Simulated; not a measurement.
# SiC₂N₄: Quadrupolar parameters

The cell is a computed structure from the Materials Project (it need not be an observed phase), taken as it stands.

```cif
data_SiC2N4
_symmetry_space_group_name_H-M 'Pn-3m:1'
_symmetry_Int_Tables_number 224
_cell_length_a 6.6844
_cell_length_b 6.6844
_cell_length_c 6.6844
_cell_angle_alpha 90.000
_cell_angle_beta 90.000
_cell_angle_gamma 90.000
loop_
_atom_site_label
_atom_site_type_symbol
_atom_site_symmetry_multiplicity
_atom_site_Wyckoff_symbol
_atom_site_fract_x
_atom_site_fract_y
_atom_site_fract_z
Si Si 2 a 0.5000 0.5000 0.5000
C C 4 c 0.7500 0.2500 0.2500
N N 8 e 0.1455 0.8545 0.1455
```

One atom of each set is listed.

Computed with an electronic-structure code: DFT, PBE, plane waves and PAW, scalar-relativistic, 420 eV cutoff, Γ-centred 4×4×4 k-points, Fermi–Dirac smearing 0.02 eV.

Conventions: |V_zz| ≥ |V_yy| ≥ |V_xx|, η = (V_xx − V_yy)/V_zz, C_Q = eQV_zz/h.

N-14: I = 1, Q = 20.44 mb. Q values from Pyykkö, Mol. Phys. 116, 1328 (2018).

**Question.** Give the quadrupolar parameters of the distinct sites.

**Answer.** 

```tsv
site	atoms	first shell	V_zz (10²¹ V/m²)	η	C_Q (MHz)
Si	2	4 N at 1.69 Å	0.00	–	–
C	4	2 N at 1.21 Å, angle 180°	-2.61	0.00	–
N	8	1 C at 1.21 Å, 1 Si at 1.69 Å, angle 180°	4.36	0.00	2.16
```

An axis of threefold or higher order runs through C and N, so V_zz lies along it and η is zero. Si sits on a cubic site, where every gradient vanishes.

Si, C have no stable isotope with a ground-state quadrupole moment in the table, so no C_Q is given.

Time and hardware: a run of the calculation behind this (14 atoms in its input) took 10 s on one thread of Arm Neoverse V2. Launch command: `dft run input.yaml --threads 1 --pin off --max-ram 2560MiB --backend cpu --events-out ev --progress --plain --runs-dir out`. The host was shared, so the time is rough. The program was a development build.
